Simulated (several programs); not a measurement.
**PbClF (P4/nmm) from semi-empirical methods to plane-wave DFT**

A 6-atom cell of PbClF started from a crystallographic database, relaxed with r2SCAN+rVV10 in the unnamed code, was computed with several methods. It is tetragonal, P4/nmm (No. 129); conventional cell a = 4.087 Å, c = 7.188 Å, 20.01 Å³ an atom. Pb is surrounded by 4 F at 2.52 Å and 5 Cl at 3.07–3.19 Å; Cl is surrounded by 5 Pb at 3.07–3.19 Å and 4 F at 3.25 Å; F is surrounded by 4 Pb at 2.52 Å and 4 Cl at 3.25 Å. Spin-unpolarised throughout; all numbers are computed.

```cif
data_structure
_symmetry_space_group_name_H-M 'P4/nmm:1'
_symmetry_Int_Tables_number 129
_cell_length_a 4.0869
_cell_length_b 4.0869
_cell_length_c 7.1879
_cell_angle_alpha 90.000
_cell_angle_beta 90.000
_cell_angle_gamma 90.000
_cell_volume 120.06
loop_
_atom_site_label
_atom_site_type_symbol
_atom_site_symmetry_multiplicity
_atom_site_Wyckoff_symbol
_atom_site_fract_x
_atom_site_fract_y
_atom_site_fract_z
_atom_site_occupancy
Pb1 Pb 2 c 0.00000 0.50000 0.20560 1
Cl1 Cl 2 c 0.00000 0.50000 0.64915 1
F1 F 2 a 0.00000 0.00000 0.00000 1
```

Gaps and times are for a single point on this cell; volume and bulk modulus come from each method's own relaxation or energy curve at fixed shape, which is too stiff where a cell has free coordinates or axes. Times are rough, from shared hosts (AMD EPYC 7R13 Processor; Arm Neoverse V1; NVIDIA H100 80GB HBM3), and each method has its own mesh and cell size. A double dagger marks a value from a curve with shape and coordinates held. A star marks a curve whose lowest point is an end point. PM6 (MOPAC), PM7 (MOPAC), GFN1-xTB (tblite), GFN2-xTB (tblite) treat a cluster of cells at its zone centre, which samples few k points: where these miss a band edge, the gap comes out too large for that reason alone. Gaps from k meshes are read at a limited set of points (mesh, symmetry points, PBE's band edges), so each method's own least gap may be somewhat smaller. xTB and the PM methods were fitted mostly to molecules, and can miss a solid's gap by electronvolts. Minimal bases can be far off for gaps. Times of the plane-wave rungs are withheld (a dash), since they come from other jobs, hosts and meshes; the meshes of hybrids and Hartree-Fock don't converge their gaps to the digits shown. Curves at held shape can't give the bulk modulus of a layered or molecular crystal, so none is listed. GLLB-SC's gap includes the derivative discontinuity. d marks a direct gap, i an indirect one (no mark: not told apart), a dash a value that wasn't computed or didn't pass its checks.

```tsv
method	kind	gap (eV)	own volume (Å³/atom)	bulk modulus (GPa)	atoms computed	processor time
PBE-D3(BJ)	semilocal	–	20.43	–	6	–
r2SCAN+rVV10	semilocal	–	20.01	–	6	–
PBE-D4	semilocal	–	21.39	–	6	–
GFN1-xTB (tblite)	tight binding	4.09	17.85*‡	–	cluster	–
light PBE (260 eV, its own mesh)	light plane-wave	3.45 d	–	–	6	1.6 s
GFN2-xTB (tblite)	tight binding	5.34	–	–	cluster	–
PM6 (MOPAC)	semi-empirical	7.00	–	–	cluster	–
PM7 (MOPAC)	semi-empirical	9.68	–	–	cluster	–
LDA	semilocal	3.20 d	–	–	6	–
PBE	semilocal	3.47 d	–	–	6	–
PBE+SOC	semilocal	3.14 i	–	–	6	–
PBE/SZV (CP2K)	small basis	3.09 d	21.52‡	–	6	–
r2SCAN	semilocal	3.91 i	–	–	6	–
PBE/DZVP (CP2K)	small basis	3.36 d	21.19‡	–	6	–
PBE0	hybrid	5.22 i	–	–	6	–
GLLB-SC (GPAW)	model potential	5.81	–	–	6	–
Hartree-Fock	exact exchange	10.83 i	–	–	6	–
HSE06	hybrid	4.52 i	–	–	6	–
DDH-PBE0	hybrid	4.97 i	–	–	6	–
```

Against HSE06 (4.52 eV) the nearest gap at the points sampled is that of GFN1-xTB (tblite) (-0.43 eV) and the farthest that of Hartree-Fock (+6.31 eV). HSE06 is only a yardstick of convenience: for gaps this wide it usually falls short of measured ones, so a larger value can be the better one.

Only the rows marked +SOC include spin-orbit coupling.
